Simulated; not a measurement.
# NaGdS2 (R-3m): further runs

Aim: see how the results for NaGdS2 move with the level of theory and the settings. Levels: LDA, PBEsol, r2SCAN. Tasks: band structure, single point, equation of state.

All numbers are computed with an electronic-structure code; they aren't measurements. Logs are shortened: lines on timing, memory, paths and dates and some standing lists are left out, and cuts for length are marked.

### 1 The structure

The structure is trigonal, space group R-3m (No. 166). Conventional cell: a = 4.014 Å, b = 4.014 Å, c = 19.878 Å, α = 90.00°, β = 90.00°, γ = 120.00°. Gd (site symmetry -3m) has 6 S at 2.77 Å as nearest neighbours. S (site symmetry 3m) has 3 Gd at 2.77 Å and 3 Na at 2.93 Å as nearest neighbours. Around Na (site symmetry -3m) lie 6 S at 2.93 Å.

### 2 Band structure, LDA, collinear spin, ferromagnetic start

input.yaml

```yaml
crystal:
  lattice:
    - [2.0069, 1.1586842552, 6.626]
    - [-2.0069, 1.1586842552, 6.626]
    - [0.0, -2.3173685105, 6.626]
  atoms:
    - { symbol: Gd, position: [0.5, 0.5, 0.5], spin: 7.0 }
    - { symbol: S, position: [0.75668, 0.75668, 0.75668] }
    - { symbol: S, position: [0.24332, 0.24332, 0.24332] }
    - { symbol: Na, position: [0.0, 0.0, 0.0] }
hamiltonian:
  xc: lda
  pseudopotentials: { kind: paw }
magnetization:
  spin_polarized: true
kpoints:
  mp_grid: { grid: [8, 8, 8] }
  band_path:
    path:
      - [[0.0, 0.0, 0.0], [0.5, 0.0, 0.0], [0.5, 0.1870528577, -0.1870528577]]
      - [[0.8129471423, 0.5, 0.1870528577], [0.5, 0.5, 0.5], [0.0, 0.0, 0.0], [0.3435264288, 0.0, -0.3435264288]]
      - [[0.6564735712, 0.3435264288, 0.0], [0.5, 0.5, 0.0], [0.6564735712, 0.6564735712, 0.1870528577], [0.5, 0.5, 0.5]]
      - [[0.5, 0.0, 0.0], [0.8129471423, 0.3435264288, 0.3435264288]]
    npoints: 14
scf:
  occupations: { method: fermi_dirac, width: 0.05 }
  n_extra_bands: 10
output:
  forces: true
  stress: true
  eigenvalues: true
  fatbands: true
```

Potentials or basis: built-in PAW.

The run is started by

```bash
> dft run input.yaml --threads 2 --pin off --max-ram 5632MiB --backend cpu --events-out ev --progress --plain --runs-dir out
```

Log:

```text
Warning: RAYON_NUM_THREADS=2 ignored (pool sized by the plan → 2); use --threads N
basis.fft_grid_basis auto: the FFT boxes are laid along the combinations [[1, 0, -1], [0, 1, -1], [0, 0, 1]] of the cell's own vectors, 4.014, 4.014 and 7.020 Å long. The dense box has 27×27×48 points. Along the cell's own vectors, as sized, it would have 48×48×48, 3.16 times as many. Of the 12 symmetry operations that the crystal satisfies within crystal.symmetry.tolerance (time reversal apart; of a slab, those that keep its plane) the dense box along the cell's own vectors carries 12, and the one as laid loses 8 of those. basis.fft_grid_basis: typed keeps the cell's own vectors: state it where this run's energies or levels are differenced outside the engine with another run's, or held beside a run that keeps those vectors.
Gd: projections on atomic orbitals take those of the free atom [Kr 4d10] 4f7 5s2 5p6 5d1 6s2, of charge +0.00 (hamiltonian.pseudopotentials.projection_atoms); the dataset's partial waves leave at most 2.5e-4 of an orbital's norm unspanned inside its sphere
scf.n_extra_bands = 10 over 20 filled bands (N_el = 39.0): the run solves 30 bands
Engine: dft, x86_64-unknown-linux-gnu
Pseudopotentials: kind: paw
Pseudopotential: Gd, paw, valence charge 18, recommended cutoff 420 eV (normal), Gd.paw
Pseudopotential: S, paw, valence charge 6, recommended cutoff 420 eV (normal), S.paw
Pseudopotential: Na, paw, valence charge 9, recommended cutoff 420 eV (normal), Na.paw
Functional definition: SPW92
  exchange = slater_x
  correlation = pw_c
Crystal: 4 atoms, lattice volume = 92.447 Å³
Basis set: ecut = 420 eV, 1799 PW (Γ), FFT grids on a1−a3, a2−a3, a3
Bands: 30, of which v1, the nominal top of the filled ones, is band 20 counted from 1 (19 counted from 0)
Symmetry: 12 space group operations
Space group: R-3m (ITA 166), of the structure as read, at distance tolerance 4.5e-5 Å
Magnetic group: BNS 166.97 (UNI 1327), of the structure as read, at distance tolerance 4.5e-5 Å
k-points: 65 of 512
Non-local potential: Gd, projectors of the file, l = 0: 3, l = 1: 2, l = 2: 2, l = 3: 3
Non-local potential: S, projectors of the file, l = 0: 2, l = 1: 2, l = 2: 2
Non-local potential: Na, projectors of the file, l = 0: 3, l = 1: 2, l = 2: 1
PAW form: soft (Blöchl's): semilocal exchange-correlation on the pseudo side does not see the compensation charge
PAW frozen core: Gd, regenerated for the run's functional, and the local potential with it (the file was generated under x = pbe(κ = 0.804, μ = 0.2195149727645171), c = pbe(β = 0.06672455060314922))
PAW frozen core: S, regenerated for the run's functional, and the local potential with it (the file was generated under x = pbe(κ = 0.804, μ = 0.2195149727645171), c = pbe(β = 0.06672455060314922))
PAW frozen core: Na, regenerated for the run's functional, and the local potential with it (the file was generated under x = pbe(κ = 0.804, μ = 0.2195149727645171), c = pbe(β = 0.06672455060314922))
PAW one-centre angular grid: Gd, 590 points (default); XC on 64 Gauss nodes
PAW one-centre angular grid: S, 110 points (default); XC on 64 Gauss nodes
PAW one-centre angular grid: Na, 110 points (default); XC on 64 Gauss nodes
Initial density: superposition of atomic densities (chi_scale 0.1, normalization cell, long waves kept (reshape's long-wave potential 0.01 eV rms))
Starting moments: Σ|m| = 7 μB on 1 of 4 sites
Initial wavefunctions: pseudopotential atomic-orbital guess
Functional: x = slater, c = lda
SCF iter   1: F=—  HF=-12340.505463 eV  |F-HF|=—  |Δ(HF+E_count)|=         —  Δρ=2.62e-2 (↑2.62e-2 ↓1.79e-2)  dr2=2.79e0  dr2_m=1.11e-1  M=6.992 μB ∫|m|=6.992 μB  β_m=0.30  ethr=3.10e-3  ⟨swp⟩=5.9  Hψ=17319  notcnv=0  defer=13
Mixer restart at iter 1: flushing history
preconditioner: auto → Resta (q_TF=auto, 2.363 Å⁻¹)  ε∞=6.8  [insulator: Δε(μ)=0.365 eV  Ē_g=7.714 eV  σ=0.050 eV  W_gap=0.83  n_scr=22 (ndim 8)  ℏωp=18.5 eV  f_vac=0.000  D(μ)=0.15/eV (n_scr^D=0)  ε∞_Penn≈6.8]
spin=Collinear: Resta preconditioning applied to the charge; magnetization (m = ρ↑ − ρ↓) channel mixes plain (no charge-response kernel on spin).
SCF iter   2: F=—  HF=-12339.981350 eV  |F-HF|=—  |Δ(HF+E_count)|=   5.24e-1  Δρ=1.48e-2 (↑1.48e-2 ↓1.38e-2)  dr2=8.09e-1  dr2_m=7.33e-2  M=7.000 μB ∫|m|=7.000 μB  β_m=0.44  ethr=3.10e-3  ⟨swp⟩=2.8  Hψ=6895  notcnv=0  defer=287
SCF iter   3: F=—  HF=-12339.864296 eV  |F-HF|=—  |Δ(HF+E_count)|=   1.17e-1  Δρ=8.40e-3 (↑6.60e-3 ↓8.40e-3)  dr2=9.80e-2  dr2_m=3.04e-2  M=7.000 μB ∫|m|=7.001 μB  β_m=0.59  ethr=2.07e-3  ⟨swp⟩=2.9  Hψ=6930  notcnv=0  defer=288
SCF iter   4: F=—  HF=-12339.958694 eV  |F-HF|=—  |Δ(HF+E_count)|=   9.44e-2  Δρ=5.15e-3 (↑1.15e-3 ↓5.15e-3)  dr2=3.84e-2  dr2_m=4.56e-3  M=7.000 μB ∫|m|=7.004 μB  β_m=0.79  ethr=2.51e-4  ⟨swp⟩=2.4  Hψ=7543  notcnv=0  defer=288
SCF iter   5: F=—  HF=-12339.997743 eV  |F-HF|=—  |Δ(HF+E_count)|=   3.90e-2  Δρ=1.51e-3 (↑6.89e-4 ↓1.51e-3)  dr2=3.97e-3  dr2_m=4.94e-4  M=7.000 μB ∫|m|=7.022 μB  β_m=0.81  ethr=9.84e-5  ⟨swp⟩=2.4  Hψ=7528  notcnv=0  defer=288
SCF iter   6: F=—  HF=-12339.997822 eV  |F-HF|=—  |Δ(HF+E_count)|=   7.84e-5  Δρ=2.25e-4 (↑2.25e-4 ↓1.85e-4)  dr2=1.15e-4  dr2_m=6.47e-6  M=7.000 μB ∫|m|=7.028 μB  β_m=0.91  ethr=1.02e-5  ⟨swp⟩=2.0  Hψ=7430  notcnv=0  defer=284
SCF iter   7: F=—  HF=-12339.997903 eV  |F-HF|=—  |Δ(HF+E_count)|=   8.08e-5  Δρ=6.29e-5 (↑6.29e-5 ↓6.06e-5)  dr2=1.16e-5  dr2_m=2.55e-7  M=7.000 μB ∫|m|=7.027 μB  β_m=0.92  ethr=2.94e-7  ⟨swp⟩=2.0  Hψ=5963  notcnv=0  defer=284
SCF iter   8: F=—  HF=-12339.997897 eV  |F-HF|=—  |Δ(HF+E_count)|=   5.71e-6  Δρ=2.76e-5 (↑1.48e-5 ↓2.76e-5)  dr2=2.37e-6  dr2_m=1.23e-7  M=7.000 μB ∫|m|=7.027 μB  β_m=0.92  ethr=2.97e-8  ⟨swp⟩=2.0  Hψ=6435  notcnv=0  defer=284
SCF iter   9: F=—  HF=-12339.997897 eV  |F-HF|=—  |Δ(HF+E_count)|=   4.54e-7  Δρ=5.97e-6 (↑5.97e-6 ↓5.35e-6)  dr2=1.97e-7  dr2_m=2.57e-9  M=7.000 μB ∫|m|=7.028 μB  β_m=0.96  ethr=6.09e-9  ⟨swp⟩=2.0  Hψ=6137  notcnv=0  defer=284
SCF iter  10: F=-12339.997897 eV  HF=-12339.997897 eV  |F-HF|=4.06e-8  |Δ(HF+E_count)|=   1.84e-9  Δρ=3.18e-6 (↑3.18e-6 ↓1.63e-6)  dr2=2.20e-8  dr2_m=2.12e-9  M=7.000 μB ∫|m|=7.028 μB  ethr=2.56e-10  ⟨swp⟩=8.5  Hψ=17278  notcnv=0
SCF 1 converged in 10 iterations: F = -12339.997897 eV  dr2 = 2.20e-8
NSCF: frozen V_eff on 130 k-points
SCF converged after 10 iterations
Magnetization: 7.0000 μB (23.0000 up, 16.0000 down)
Absolute magnetization: 7.0276 μB (∫|ρ↑−ρ↓|, with the PAW one-centre terms)
Spin contamination: 0.0095 ħ² per cell (⟨S²⟩ above its minimum at these occupations)
Per-site moments (μB) at R_I (Å): [(6.880658741032195, 1.1440391408357706), (0.0004428675843175561, 1.1440391408357706), (0.00044286758431696764, 1.1440391408357706), (-0.0004805410455786463, 1.2076981222692915)]
Free energy (F): -12339.997897 eV
Harris-Foulkes:  -12339.997897 eV  (|F-HF|=4.06e-8)
Internal energy: -12339.997897 eV  (E = F + TS)
E sigma→0 (E₀):  -12339.997897 eV
Entropy (-TS):   -0.000000 eV (-0.000 meV/atom)
Fermi energy:    7.022649 eV
--- Per-component energies (eV) ---
  E_band       = -280.367513
  E_kinetic    = 738.747032
  E_local      = -4021.741236  (includes V_loc(G=0)·N_el)
  E_nonlocal   = 472.155189
  E_hartree    = 1585.591611
  E_xc         = -463.314470
  E_vxc        = -479.299137  (∫ρ·V_xc dr)
  E_paw        = -7629.037911  (= ΣΔE_a)
  E_vpaw       = -161.416220  (= ΣTr[D̂ρ^β])
  E_aug_tail   = -0.000006  (compensation charges beyond the density's cutoff)
  E_ewald      = -3024.124424
  E_core_change = 1.726318  (= ΣΔE_core)
  E_smearing   = -0.000000  (= −TS)
  E_closure    = -0.000000  (closes the sum)
  Σ components = -12339.997897   (vs F -12339.997897, Δ=0.00e0)
--- Forces (eV/Å), atoms counted from 1 ---
  atom   1  Gd    -0.00000000    -0.00000000     0.00000000
  atom   2  S      0.00000000    -0.00000000     0.28081056
  atom   3  S      0.00000000     0.00000000    -0.28081056
  atom   4  Na     0.00000000     0.00000000     0.00000000
  max |Σ_I F_I| component: 8.41e-30 eV/Å
--- Stress (GPa, compression-positive) ---
       -3.712486       0.000000       0.000000
        0.000000      -3.712486      -0.000000
        0.000000      -0.000000      -3.545344
  P = ⅓ Tr σ = -3.6568 GPa (-36.568 kbar)
--- Band table (eV; the first three rows and the last of 130) ---
  k-point 0 ↑: bands = ["-43.6141", "-37.4315", "-16.1297", "-16.1190", "-16.1190", "-14.9742", "-14.7913", "-14.7913", "-5.2642", "-4.3017", "2.8521", "2.9608", "2.9608", "2.9816", "3.0287", "3.0620", "3.0620", "3.1090", "4.4684", "4.4684", "6.2489", "6.3407", "6.3407", "9.4150", "9.4150", "9.8741", "9.9330", "11.5262", "11.9196", "11.9196"]
  k-point 1 ↑: bands = ["-43.6140", "-37.4298", "-16.1289", "-16.1214", "-16.1195", "-14.9643", "-14.8334", "-14.7998", "-5.1446", "-4.3377", "2.9413", "2.9548", "2.9696", "2.9962", "3.0309", "3.0604", "3.0924", "3.1558", "4.3070", "4.5344", "5.6540", "6.1322", "6.2462", "9.3141", "9.7592", "10.0306", "10.5377", "11.2921", "11.9035", "12.7223"]
  k-point 2 ↑: bands = ["-43.6138", "-37.4258", "-16.1276", "-16.1267", "-16.1209", "-14.9451", "-14.9277", "-14.8200", "-4.8649", "-4.4019", "2.9432", "2.9807", "2.9905", "3.0206", "3.0377", "3.0582", "3.0625", "3.5247", "4.1573", "4.5293", "4.6293", "5.8086", "5.9368", "9.0211", "10.4220", "10.4504", "11.1237", "12.0196", "12.3139", "13.0569"]
  k-point 64 ↓: bands = ["-43.6144", "-34.5414", "-16.1289", "-16.1192", "-16.1192", "-12.9068", "-12.6415", "-12.6415", "-5.0516", "-4.3969", "3.8510", "4.5034", "4.6935", "4.6935", "5.8259", "5.8259", "7.9115", "8.0162", "8.0162", "8.1154", "8.2578", "8.3838", "8.3838", "10.0754", "10.1183", "10.1183", "11.8277", "12.3789", "12.5554", "12.5554"]
```

Run time: 54 s. Hardware: 2 threads of Intel Xeon at 2.50GHz (Skylake/Cascade Lake), shared host; peak memory 0.6 GiB.

What came out:

| Item | Value |
| --- | --- |
| Free energy | -12339.9979 eV |
| Pressure | -3.7 GPa |
| Largest force | 0.281 eV/Å |
| Band gap on the k mesh | 1.57 eV, indirect (least direct gap 1.59 eV) |
| Band gap along the path | 1.57 eV, indirect (least direct gap 1.59 eV) |
| Net moment | 7.00 μB per cell |
| Absolute moment | 7.03 μB per cell |
| Site moments | Gd +6.88; S +0.00; Na -0.00 μB |

Forces in eV/Å, atoms in the order of the input:
```
Gd   0.000  0.000  0.000
S    0.000  0.000  0.281
S    0.000  0.000 -0.281
Na   0.000  0.000  0.000
```

Stress tensor (GPa, compression positive):
```
-3.71  0.00  0.00
 0.00 -3.71  0.00
 0.00  0.00 -3.55
```

Levels at the corners of the path, in eV from the valence-band top:
Spin up:
```
point  band 20  band 21  band 22  band 23  band 24  band 25  band 26  band 27
    Γ    -1.87    -0.09     0.00     0.00     3.07     3.07     3.53     3.59
    L    -2.08    -1.79    -1.09    -0.65     2.33     4.90     5.02     5.96
   B1    -2.20    -1.76    -1.34    -0.98     3.38     3.85     4.44     5.57
    B    -2.20    -1.76    -1.34    -0.98     3.38     3.85     4.44     5.57
    Z    -1.82    -1.45    -0.12    -0.12     3.12     3.12     3.26     5.32
    Γ    -1.87    -0.09     0.00     0.00     3.07     3.07     3.53     3.59
    X    -2.33    -1.70    -1.41    -1.02     3.42     4.12     4.19     5.50
    Q    -2.33    -1.70    -1.41    -1.02     3.42     4.12     4.19     5.50
    F    -1.69    -1.47    -0.81    -0.80     1.83     4.85     5.04     5.04
   P1    -1.71    -1.49    -0.87    -0.77     1.93     4.76     5.02     5.22
    Z    -1.82    -1.45    -0.12    -0.12     3.12     3.12     3.26     5.32
    L    -2.08    -1.79    -1.09    -0.65     2.33     4.90     5.02     5.96
    P    -1.71    -1.49    -0.87    -0.77     1.93     4.76     5.02     5.22
```
Spin down:
| point | band 13 | band 14 | band 15 | band 16 | band 17 | band 18 | band 19 | band 20 |
| --- | --- | --- | --- | --- | --- | --- | --- | --- |
| Γ | -1.71 | -0.55 | -0.42 | -0.42 | 1.59 | 1.68 | 1.68 | 1.77 |
| L | -1.97 | -1.65 | -1.14 | -0.81 | 1.62 | 1.62 | 1.66 | 1.69 |
| B1 | -2.11 | -1.71 | -1.30 | -0.95 | 1.62 | 1.62 | 1.63 | 1.67 |
| B | -2.11 | -1.71 | -1.30 | -0.95 | 1.62 | 1.62 | 1.63 | 1.67 |
| Z | -1.65 | -1.65 | -0.51 | -0.51 | 1.57 | 1.68 | 1.68 | 1.77 |
| Γ | -1.71 | -0.55 | -0.42 | -0.42 | 1.59 | 1.68 | 1.68 | 1.77 |
| X | -2.19 | -1.65 | -1.36 | -0.98 | 1.62 | 1.62 | 1.63 | 1.67 |
| Q | -2.19 | -1.65 | -1.36 | -0.98 | 1.62 | 1.62 | 1.63 | 1.67 |
| F | -1.54 | -1.34 | -1.01 | -0.95 | 1.60 | 1.62 | 1.66 | 1.70 |
| P1 | -1.57 | -1.38 | -1.03 | -0.92 | 1.60 | 1.62 | 1.66 | 1.70 |
| Z | -1.65 | -1.65 | -0.51 | -0.51 | 1.57 | 1.68 | 1.68 | 1.77 |
| L | -1.97 | -1.65 | -1.14 | -0.81 | 1.62 | 1.62 | 1.66 | 1.69 |
| P | -1.57 | -1.38 | -1.03 | -0.92 | 1.60 | 1.62 | 1.66 | 1.70 |

Caveat: spin-orbit coupling is left out, which moves the levels of the heavy elements; a cell with one magnetic atom can't hold antiferromagnetic order, which such compounds often take; without U or exact exchange the f levels are misplaced, which can shift volumes; the PAW data sets come from PBE, with cores solved anew for the run's functional, which leaves a small shift of forces and pressure.

(Part 1 of 3 ends here.)
